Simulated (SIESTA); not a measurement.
CuNiAu:

```
Au Cu Ni
1.0
     2.74582    0.00000    0.00000
    -1.37291    2.37795    0.00000
     0.00000    0.00000    6.34098
Au Cu Ni
1 1 1
Cartesian
  0.0000 1.5853 6.3274
  0.0000 0.0000 2.2252
  1.3729 0.7927 4.1294
```

The cell comes from a database or a generator and needn't be the stable form of this composition.

- Program: SIESTA 5.4.2
- Task: single point
- Functional: PBEsol
- Potentials or basis: PseudoDojo 0.4 standard (PBEsol files)
- Basis: DZP (energy shift 0.003 Ry; two zetas on semicore shells)
- Grid cutoff: 800 Ry
- Energy shift: 0.003 Ry
- k mesh: 11 × 11 × 4
- Occupations: fermi-dirac, width 0.05 eV
- Spin: collinear spin, ferromagnetic start
- Starting moments: [0.0, 0.6, 1.0] μB

On this cell: pressure -7.0 GPa; largest force 0.042 eV/Å; net moment 0.00 μB per cell; band gap on the k mesh none (metal or under the smearing width).

The same run follows on a disturbed copy (atoms moved at random, drawn with an rms of 0.05 Å):

```xyz
3
Lattice="2.7458 0.0000 0.0000 -1.3729 2.3780 0.0000 0.0000 0.0000 6.3410" Properties=species:S:1:pos:R:3 pbc="T T T"
Au    0.0211    1.6143    6.2912
Cu   -0.0041    0.0138    2.2484
Ni    1.3965    0.7469    4.1521
```

Problem. What does the disturbed cell give?

Solution. The energy (extrapolated to zero smearing) moves by +7.4 meV/atom; pressure -6.5 GPa; largest force 0.529 eV/Å; net moment 0.00 μB per cell; band gap on the k mesh none (metal or under the smearing width).

Forces on the atoms (eV/Å):
```
Au  -0.012 -0.096  0.520
Cu   0.058 -0.069 -0.257
Ni  -0.045  0.164 -0.262
```

Stress tensor (GPa, compression positive):
```
-6.74 -0.10 -0.17
-0.10 -6.84 -0.16
-0.17 -0.16 -5.92
```

Caveats: short orbitals over semicore shells can move pressures by several GPa; the basis of atomic orbitals isn't converged, which shifts pressures, moduli and gaps.

Cost: of two timed runs behind this (PBEsol single point; inputs of 3 atoms), the shorter took 5.4 min of wall time and the longer 6.3 min, on one thread of Arm Neoverse V1. Launch command of the longer: `siesta CuNiAu.fdf > CuNiAu.out 2>&1`. The hosts were shared with other jobs.
